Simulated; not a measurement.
GaP:

```
Ga P
1.0
     3.84172    0.00000    0.00000
    -1.92086    3.32703    0.00000
     0.00000    0.00000    6.33293
Ga P
2 2
Direct
  0.33333 0.66667 0.00005
  0.66667 0.33333 0.50005
  0.33333 0.66667 0.37395
  0.66667 0.33333 0.87395
```

Measurements of this composition are mostly on another form, of space group No. 216.

Base run:

| Quantity | Value |
| --- | --- |
| Program | unnamed code |
| Functional | PBE |
| Potentials or basis | built-in PAW |
| Cutoff | 500 eV |
| Density cutoff | 2000 eV |
| k mesh | 8 × 8 × 4 |
| Occupations | fermi-dirac, width 0.05 eV |
| Spin | no spin polarisation |

Its results: band gap on the k mesh 1.37 eV, direct; pressure 2.5 GPa; largest force 0.003 eV/Å.

**Question.** The run is repeated on the same cell with these changes: functional from PBE to exchange-only PBE; cutoff from 500 eV to 420 eV (not typed: the program's choice for these potentials). What comes out?

**Answer.** Band gap on the k mesh 1.43 eV, direct; pressure 12.9 GPa; largest force 0.026 eV/Å.

Caveats: the PAW data sets come from PBE, with cores solved anew for the run's functional, which leaves a small shift of forces and pressure (some runs).

Of two timed runs behind this (inputs of 4 atoms), the shorter took 3.4 s of wall time and the longer 11 s, on 2 threads of Arm Neoverse V2. For example: PBE single point, 3.4 s. The hosts were shared, so the times are rough. The program was a development build.
